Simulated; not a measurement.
Crystal: CrB4.

```xyz
5
Lattice="-1.4359 2.3741 2.7428 1.4359 -2.3741 2.7428 1.4359 2.3741 -2.7428" Properties=species:S:1:pos:R:3 pbc="T T T"
Cr    0.0000    0.0000    0.0000
B     0.0000    0.9178    1.8876
B     1.4359    1.4563    0.8552
B     0.0000    0.9178    3.5980
B     1.4359    1.4563   -0.8552
```

Alike in all runs: program unnamed; functional PBEsol; potentials or basis built-in PAW; cutoff 420 eV (not typed: the program's choice for these potentials); k mesh 9 × 9 × 9; occupations fermi-dirac, width 0.05 eV.

Problem. Only the start or the spin constraint differs. Which run ends lowest in energy?
A. collinear spin, ferromagnetic start of up to 1.5 μB; fixed moment 1.5
B. collinear spin, ferromagnetic start of up to 3 μB; fixed moment 3
C. collinear spin, program default start; fixed moment 0
D. collinear spin, ferromagnetic start of up to 3.8 μB; fixed moment 3.8
E. collinear spin, ferromagnetic start of up to 2.2 μB; fixed moment 2.2
F. collinear spin, ferromagnetic start of up to 0.8 μB; fixed moment 0.8

Solution. C.

```tsv
start	free energy over the lowest (meV/atom)	net moment (μB)	site or absolute moments (μB)	gap
collinear spin, ferromagnetic start of up to 1.5 μB; fixed moment 1.5	160.8	1.50	Cr +1.16; B +0.01	-
collinear spin, ferromagnetic start of up to 3.8 μB; fixed moment 3.8	794.1	3.80	Cr +2.25; B +0.11	-
collinear spin, ferromagnetic start of up to 3 μB; fixed moment 3	509.9	3.00	Cr +1.93; B +0.07	-
collinear spin, ferromagnetic start of up to 6 μB; fixed moment 6	1801.9	6.00	Cr +2.87; B +0.28	-
collinear spin, ferromagnetic start of up to 4.5 μB; fixed moment 4.5	1081.3	4.50	Cr +2.48; B +0.16	-
collinear spin, ferromagnetic start of up to 0.8 μB; fixed moment 0.8	63.2	0.80	Cr +0.61; B +0.01	-
collinear spin, program default start; fixed moment 0	0.0	0.00	-	-
collinear spin, ferromagnetic start of up to 2.2 μB; fixed moment 2.2	291.6	2.20	Cr +1.55; B +0.03	-
```

All polarised runs hold their moment fixed, so the table maps the energy against it. A still lower state may exist.

Caveats: the total moment is fixed, so each spin has its own Fermi level; a cell with one magnetic atom can't hold antiferromagnetic order, which such compounds often take (some runs).

Time and hardware: 8 timed runs behind this (PBEsol single point; inputs of 5 atoms) needed 13 to 26 s of wall time each (median 20 s), on 2 threads of Intel Xeon at 2.5 GHz (Skylake/Cascade Lake). Launch command: `dft run input.yaml --threads 2 --pin off --max-ram 5632MiB --backend cpu --events-out ev --progress --plain --runs-dir out`. The hosts were shared, and the program was a development build.
